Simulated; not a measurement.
# CaPd5: hydrostatic pressure series

The calculation used DFT PBEsol, scalar-relativistic, plane waves, PAW. (420 eV cutoff, 12×12×8 k-mesh, Gaussian smearing of 0.10 eV, no spin polarisation)

The relaxed crystal:

```
CELL_PARAMETERS angstrom
5.25998 0.00000 0.00000
-2.62999 4.55528 0.00000
0.00000 0.00000 4.38106
ATOMIC_POSITIONS crystal
Ca 0.00000 0.00000 0.00000
Pd 0.50000 0.00000 0.50000
Pd 0.50000 0.50000 0.50000
Pd 0.00000 0.50000 0.50000
Pd 0.33333 0.66667 0.00000
Pd 0.66667 0.33333 0.00000
```

Cell and atoms are relaxed at each pressure within the symmetry of the start, at zero temperature, so transitions that lower the symmetry aren't seen. The k-mesh given is that at zero pressure and may differ at others. a, b and c are the lengths of the cell vectors above.

| P (GPa) | V (Å³/atom) | V/V0 | a (Å) | b (Å) | c (Å) |
| --- | --- | --- | --- | --- | --- |
| -1 | 17.63 | 1.007 | 5.275 | 5.275 | 4.389 |
| 0 | 17.50 | 1.000 | 5.260 | 5.260 | 4.381 |
| 1 | 17.37 | 0.993 | 5.246 | 5.246 | 4.373 |
| 4 | 17.02 | 0.973 | 5.205 | 5.205 | 4.353 |
| 12 | 16.26 | 0.930 | 5.117 | 5.117 | 4.304 |
| 25 | 15.34 | 0.877 | 5.007 | 5.007 | 4.241 |
| 50 | 14.13 | 0.808 | 4.857 | 4.857 | 4.151 |
| 90 | 12.89 | 0.737 | 4.698 | 4.698 | 4.048 |

(1) What bulk modulus and pressure derivative fit these points?

(2) Which cell vector or vectors give way most up to 90 GPa?

## Answers

(1) A third-order Birch–Murnaghan fit gives B0 = 137 GPa and B0' = 5.0.

(2) a and b: the changes are a -10.7 %, b -10.7 %, c -7.6 %.

Time and hardware: 8 of the runs behind this (inputs of 6 atoms) needed 32 s to 2.6 min of wall time each (median 37 s), on one thread of AMD EPYC 9R45 (Zen 5) or Arm Neoverse V1. For example: PBEsol cell relaxation, 2.6 min. Launch command: `dft run input.yaml --threads 1 --pin off --max-ram 2560MiB --backend cpu --events-out ev --progress --plain --runs-dir out`. The hosts were shared, so the times are rough. The program was a development build.
